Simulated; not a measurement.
TeO2 squeezed and stretched

A database entry relaxed whole under r2SCAN (P4_12_12):

```
Te O
1.0
     4.84531    0.00000    0.00000
     0.00000    4.84531    0.00000
     0.00000    0.00000    7.70848
Te O
4 8
Cartesian
  0.1468 0.1468 0.0000
  2.2758 2.5695 1.9271
  4.6985 4.6985 3.8542
  2.5695 2.2758 5.7814
  0.6731 1.2716 1.4141
  1.1511 3.0958 3.3412
  4.1722 3.5737 5.2683
  3.6942 1.7495 7.1955
  3.0958 1.1511 4.3673
  3.5737 4.1722 2.4401
  1.7495 3.6942 0.5130
  1.2716 0.6731 6.2944
```

The cell was scaled uniformly, its shape held, and the atoms relaxed at each volume with plane-wave PAW DFT (r2SCAN, 500 eV, 6×6×4 Γ-centred mesh, fermi-dirac occupations of width 0.020 eV; no spin, no spin-orbit coupling). One row is withheld.

```csv
volume (Å³/atom),energy over the lowest (meV/atom),pressure (GPa),gap over mesh and path (eV)
14.176,8.0,3.10,3.51
14.478,3.3,1.88,3.49
14.779,0.8,0.85,3.48
15.081,0.0,0.00,3.46
15.383,0.7,-0.73,3.44
15.684,?,?,?
15.986,5.7,-1.83,3.39
```

Q: Fit the pressures of the other rows to the third-order Birch-Murnaghan form.

A: With f = [(V₀/V)^(2/3) − 1]/2 and P = 3B₀f(1 + 2f)^(5/2)[1 + 3(B₀′ − 4)f/2], least squares gives V₀ = 15.08 Å³ an atom, B₀ = 39.6 GPa and B₀′ = 7.9; the rows miss the fit by less than 0.01 GPa. The slope of the energies differs from these pressures by less than 0.05 GPa.

Q: How does the gap move with volume?

A: A parabola in ln(V/V₀) through the other rows has the slope dE_g/d ln V = -1.0 eV at V₀, so by B₀ the gap moves by +26 meV a GPa at this fixed shape: it widens under pressure.

Q: What does the withheld row hold?

A: The fit gives -1.33 GPa at 15.684 Å³; the run gave -1.33 GPa and 2.7 meV an atom. Its gap is 3.41 eV, against 3.41 eV from the parabola.

Caveats: the shape of the cell was held, so B₀ is an upper bound where the axes differ in stiffness; 0 K, fixed nuclei; the symmetry was kept, and this need not be the phase that is stable at 0 K; one mesh for all volumes; r2SCAN gaps lie as a rule under measured ones; the slope of the gap can be off by tens of per cent, more where shallow d levels or spin-orbit coupling act on the edges; no spin-orbit coupling, which narrows gaps of heavier elements; pressure is positive in compression.

Time and hardware: 8 timed runs behind this (inputs of 12 atoms) took 43 s to 1.8 min of wall time each (median 75 s), on 4 threads of Arm Neoverse V2 or Intel Xeon 6975P-C (Granite Rapids). Launch command: `dft run input.yaml --threads 4 --pin off --max-ram 10240MiB --backend cpu --events-out ev --progress --plain --runs-dir out`. The hosts were shared, so the times are rough. The program was a development build.
